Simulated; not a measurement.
# Two-dimensional strain map in CoSi2

Theory: DFT PBEsol, scalar-relativistic, plane waves, PAW. Cutoff 420 eV, Γ-centred 16×16×16 k-points, Gaussian smearing of 0.15 eV. No spin polarisation. A magnetic state may lie lower. Energies are free energies at this smearing, counted from the undisturbed cell; pressure is positive in compression.

The starting cell (relaxed at this level):

```
Co Si
1.0
     0.00000    2.65625    2.65625
     2.65625    0.00000    2.65625
     2.65625    2.65625    0.00000
Co Si
1 2
Direct
  0.00000 0.00000 0.00000
  0.25000 0.25000 0.25000
  0.75000 0.75000 0.75000
```

The cell is strained by p along both x and y and by q along z, fractional coordinates fixed. Points are written (p, q).

p was sampled at -0.050, -0.025, 0.000, 0.025, 0.050 and q at -0.050, -0.025, 0.000, 0.025, 0.050.

Question: Where on the computed points is the energy highest, and how high?

Answer: At (-0.050, -0.050): 202.9 meV/atom.

Question: Away from (0, 0), which computed point is lowest?

Answer: (0.000, 0.025): 6.1 meV/atom.

The map, in meV/atom:

| p \ q | -0.050 | -0.025 | 0.000 | 0.025 | 0.050 |
| --- | --- | --- | --- | --- | --- |
| -0.050 | 202.9 | 139.5 | 94.4 | 65.1 | 49.3 |
| -0.025 | 87.6 | 46.4 | 22.0 | 11.7 | 13.4 |
| 0.000 | 29.1 | 6.8 | 0.0 | 6.1 | 22.8 |
| 0.025 | 17.6 | 11.2 | 19.3 | 39.2 | 68.6 |
| 0.050 | 44.7 | 51.6 | 72.2 | 103.5 | 142.9 |

Timing: 25 of the runs behind this (PBEsol single point; inputs of 3 atoms) needed 1.3 to 4.2 s of wall time each (median 3.1 s), on 1 to 2 threads of Intel Xeon 6975P-C (Granite Rapids). Launch command of the longest: `dft run input.yaml --threads 2 --pin off --max-ram 5120MiB --backend cpu --events-out ev --progress --plain --runs-dir out`. The hosts were shared with other jobs. The program was a development build.
